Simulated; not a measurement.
Input and command of a calculation (plane waves; scalar-relativistic PAW potentials unless the input names others):

```yaml
crystal:
  lattice:
    - [3.149723997, 0.0, 0.0]
    - [-1.5748619985, 2.7277409963, 0.0]
    - [0.0, 0.0, 6.6475426602]
  atoms:
    - { symbol: Mo, position: [0.0, 0.0, 0.0] }
    - { symbol: S, position: [0.3333333333, 0.6666666667, 0.228147661] }
    - { symbol: S, position: [0.3333333333, 0.6666666667, 0.7568091862] }
basis:
  ecutwfc: 420
kpoints:
  mp_grid: { grid: [12, 12, 4], kspacing: 0.3 }
hamiltonian:
  xc: pbe
  dispersion: d3bj
scf:
  occupations: { method: gaussian, width: 0.05 }
  max_iter: 75
output:
  forces: true
  eigenvalues: true
  stress: true
```

```bash
dft run input.yaml --threads 1 --pin off --max-ram 2560MiB --backend cpu --events-out ev --progress --plain --runs-dir out
```

Q: What will the program do with this input?

A: The program refuses it, because of a mesh typed together with a spacing (kpoints.mp_grid.kspacing: not typed → 0.3). Without that key it is accepted.

Abridged log:
```
Error: invalid value for `kpoints.mp_grid.kspacing`: mutually exclusive with `grid` — set one or the other
```